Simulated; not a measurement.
**CaGaSnH: stiffness from a series of strains**

```
CELL_PARAMETERS angstrom
4.38520 0.00000 0.00000
-2.19260 3.79769 0.00000
0.00000 0.00000 4.96790
ATOMIC_POSITIONS crystal
Ca 0.33333 0.66667 0.00000
Ga 0.00000 0.00000 0.61640
Sn 0.66667 0.33333 0.44650
H 0.00000 0.00000 0.96400
```

Atoms are numbered in the order listed.

The geometry is COD entry 4124019, unchecked; take it as a test cell.

Spin–orbit coupling is left out, though it moves levels of the heavy atoms by tenths of an eV or more.

Method: DFT, LDA, all-electron LAPW, scalar-relativistic.

The runs use a Γ-centred 8×8×6 k mesh, Fermi–Dirac smearing of 0.02 eV, basis error target 0.5 meV/atom, no spin polarisation.

The strain is applied along the Cartesian axes of the cell as listed (the other components stay zero). Fractional coordinates are held (clamped ions).

σ is the change of stress from the unstrained cell, whose pressure is -4.18 GPa (positive in compression); in σ tension is positive, so slopes are stress–strain coefficients at that pressure.

Only quantities that a quadratic follows smoothly over the whole series are listed; rougher ones are left out.

```
εxx = εyy  σzz (GPa)  σxx (GPa)
  -0.0200      -0.54      -2.72
   0.0000       0.00       0.00
   0.0100       0.21       1.13
   0.0200       0.39       2.13
```

**Question.** Fit the series and read off the stiffness at zero strain.

**Answer.** Least-squares fits y = p0 + p1 x + p2 x² to the rows give σzz (GPa): p1 = 23.2, p2 = -180; σxx (GPa): p1 = 121, p2 = -730. So C13 + C23 = 23 GPa and C11 + C12 = 121 GPa, for these axes.

**Question.** One run, at εxx = εyy = -0.0100, is withheld. Predict its row.

**Answer.** The fits give -0.25, -1.29; the run gave -0.25, -1.28.

Timing: 5 timed runs behind this (inputs of 4 atoms) needed 2.9 to 3.6 min of wall time each (median 3.3 min), on one thread of Arm Neoverse V1 or Intel Xeon Platinum 8259CL (Skylake/Cascade Lake). Launch command: `dft run input.yaml --threads 1 --pin off --max-ram 4096MiB --backend cpu --events-out ev --progress --plain --runs-dir out`. The hosts were shared with other jobs. The program was a development build.
